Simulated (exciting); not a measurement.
LaMg: single point with PBEsol

Crystal: LaMg.

```
La Mg
1.0
     3.96500    0.00000    0.00000
     0.00000    3.96500    0.00000
     0.00000    0.00000    3.96500
La Mg
1 1
Direct
  0.50000 0.50000 0.50000
  0.00000 0.00000 0.00000
```

```yaml
Program: exciting sodium
Task: single point
Functional: PBEsol
Potentials_or_basis: all-electron LAPW+lo, shipped species files, valence relativity iora*
rgkmax: 8.3
k_mesh: 7 × 7 × 7
Occupations: fermi-dirac, width 0.05 eV
Spin: no spin polarisation
```

```yaml
Band_gap_on_the_k_mesh: none (metal or under the smearing width)
All_electrons_inside_the_program's_atomic_spheres: La 53.24; Mg 10.32 (radii La 2.3, Mg 2.0 bohr)
```

Levels at points of the mesh, in eV from the Fermi level:
```
           k point  band 9  band 10  band 11  band 12  band 13  band 14
(0.00, 0.00, 0.00)   -4.75    -0.53    -0.53     1.66     1.66     1.66
```

Wall time 71 s on 1 thread of Intel(R) Xeon(R) 6975P-C (Granite Rapids) (shared host), peak memory 0.16 GiB.

Caveat: the log's total energy holds no entropy term; the free energy is that total less TS from the occupations. The run has no spin-orbit coupling, so splittings on La are missing.
